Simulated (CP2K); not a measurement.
The system is Al2O3.

```
Al O
1.0
     5.28129    0.00000    0.00000
     2.16224    4.81838    0.00000
    -1.83722   -1.18928    4.65786
Al O
4 6
Direct
  0.74202 0.92725 0.41896
  0.25798 0.07275 0.58104
  0.92725 0.74202 0.91896
  0.07275 0.25798 0.08104
  0.39269 0.18062 0.35495
  0.95736 0.04264 0.25000
  0.81938 0.60731 0.14505
  0.60731 0.81938 0.64505
  0.04264 0.95736 0.75000
  0.18062 0.39269 0.85495
```

The cell comes from a database or a generator and needn't be the stable form of this composition.

Base run:

```yaml
Program: CP2K 2026.2
Functional: PBE
Potentials_or_basis: GTH_POTENTIALS Al GTH-BLYP-q3, O GTH-BLYP-q6; DZVP-MOLOPT-SR-GTH basis
Density_cutoff: 8163 eV
k_mesh: 5 × 5 × 5
Occupations: fermi-dirac, width 0.05 eV
Spin: no spin polarisation
```

Its results: band gap on the k mesh 4.59 eV, direct; pressure 0.0 GPa; largest force 0.057 eV/Å.

Q: After a change of settings the same cell gave: band gap on the k mesh 4.78 eV, direct; pressure -1.7 GPa; largest force 0.138 eV/Å. Which change was it?
A. potentials or basis from GTH_POTENTIALS Al GTH-BLYP-q3, O GTH-BLYP-q6; DZVP-MOLOPT-SR-GTH basis to GTH_POTENTIALS Al GTH-PADE-q3, O GTH-PADE-q6; DZVP-MOLOPT-SR-GTH basis; potentials from Al GTH-BLYP-q3 of GTH_POTENTIALS, O GTH-BLYP-q6 of GTH_POTENTIALS to Al GTH-PADE-q3 of GTH_POTENTIALS, O GTH-PADE-q6 of GTH_POTENTIALS
B. potentials or basis from GTH_POTENTIALS Al GTH-BLYP-q3, O GTH-BLYP-q6; DZVP-MOLOPT-SR-GTH basis to POTENTIAL_UZH Al GTH-SCAN-q3, O GTH-SCAN-q6; DZVP-MOLOPT-SR-GTH basis; potentials from Al GTH-BLYP-q3 of GTH_POTENTIALS, O GTH-BLYP-q6 of GTH_POTENTIALS to Al GTH-SCAN-q3 of POTENTIAL_UZH, O GTH-SCAN-q6 of POTENTIAL_UZH
C. potentials or basis from GTH_POTENTIALS Al GTH-BLYP-q3, O GTH-BLYP-q6; DZVP-MOLOPT-SR-GTH basis to GTH_POTENTIALS Al GTH-PBE-q3, O GTH-PBE-q6; DZVP-MOLOPT-SR-GTH basis; potentials from Al GTH-BLYP-q3 of GTH_POTENTIALS, O GTH-BLYP-q6 of GTH_POTENTIALS to Al GTH-PBE-q3 of GTH_POTENTIALS, O GTH-PBE-q6 of GTH_POTENTIALS
D. potentials or basis from GTH_POTENTIALS Al GTH-BLYP-q3, O GTH-BLYP-q6; DZVP-MOLOPT-SR-GTH basis to POTENTIAL_UZH Al GTH-PBE0-q3, O GTH-PBE0-q6; DZVP-MOLOPT-SR-GTH basis; potentials from Al GTH-BLYP-q3 of GTH_POTENTIALS, O GTH-BLYP-q6 of GTH_POTENTIALS to Al GTH-PBE0-q3 of POTENTIAL_UZH, O GTH-PBE0-q6 of POTENTIAL_UZH

A: B.

Caveats: the potentials were made for another functional, which shifts forces and pressure; the basis of atomic orbitals isn't converged, which shifts pressures, moduli and gaps.

Timing: 5 timed runs behind this (PBE single point; inputs of 10 atoms) took 63 to 66 s of wall time each (median 66 s), on one thread of Arm Neoverse V1. Launch command: `OMP_NUM_THREADS=1 cp2k.psmp -i al2o3_scf.inp -o al2o3_scf.out`. The hosts were shared with other jobs.
